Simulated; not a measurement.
# YCuO2: a single-point run

Wanted: a converged single-point run for YCuO2, and a check of what comes out. The structure is shown as the input types it.

Method: density functional or hybrid calculation with the settings of its input, plane waves (as first typed).

### 1 Starting point

The structure is trigonal, space group R-3m (No. 166). Conventional cell: a = 3.533 Å, b = 3.533 Å, c = 16.995 Å, α = 90.00°, β = 90.00°, γ = 120.00°. Y (site symmetry -3m) has 6 O at 2.28 Å as nearest neighbours. Around Cu (site symmetry -3m) lie 2 O at 1.81 Å. O (site symmetry 3m) is surrounded by 1 Cu at 1.81 Å and 3 Y at 2.28 Å.

Structure file:

```cif
data_structure
_symmetry_space_group_name_H-M 'R-3m:H'
_symmetry_Int_Tables_number 166
_cell_length_a 3.5332
_cell_length_b 3.5332
_cell_length_c 16.9949
_cell_angle_alpha 90.000
_cell_angle_beta 90.000
_cell_angle_gamma 120.000
_cell_volume 183.74
loop_
_atom_site_label
_atom_site_type_symbol
_atom_site_symmetry_multiplicity
_atom_site_Wyckoff_symbol
_atom_site_fract_x
_atom_site_fract_y
_atom_site_fract_z
_atom_site_occupancy
Y1 Y 3 b 0.33333 0.66667 0.16667 1
Cu1 Cu 3 a 0.00000 0.00000 0.00000 1
O1 O 6 c 0.00000 0.00000 0.10641 1
```

### 2 Running it

File input.yaml:

```yaml
crystal:
  lattice:
    - [1.7666161818, 1.0199563281, 5.6649820762]
    - [-1.7666161818, 1.0199563281, 5.6649820762]
    - [0.0, -2.0399126562, 5.6649820762]
  atoms:
    - { symbol: "Y", position: [0.5, 0.5, 0.5] }
    - { symbol: Cu, position: [0.0, 0.0, 0.0] }
    - { symbol: O, position: [0.1064115326, 0.1064115326, 0.1064115326] }
    - { symbol: O, position: [0.8935884674, 0.8935884674, 0.8935884674] }
kpoints:
  mp_grid: { grid: [6, 6, 6] }
hamiltonian:
  xc: pbe
scf:
  occupations: { method: fixed }
  n_extra_bands: 5
  convergence: { dr2_threshold: 0.0 }
  max_iter: 100
output:
  forces: true
  stress: true
  eigenvalues: true
```

Started as:

```bash
dft run input.yaml --threads 4 --pin off --max-ram 4608MiB --backend cpu --events-out ev --progress --plain --runs-dir out
```

Q: Will this input give a usable result? If not, why, and what should change?

Nothing was computed: the input was turned down at the start. The line that matters: «invalid value for `scf.convergence.dr2_threshold`: must be finite and > 0; got 0 eV»

In the input, scf.convergence.dr2_threshold is 0.0. The number typed is not permitted for that setting.

Remedy: delete scf.convergence.dr2_threshold (the default then holds).
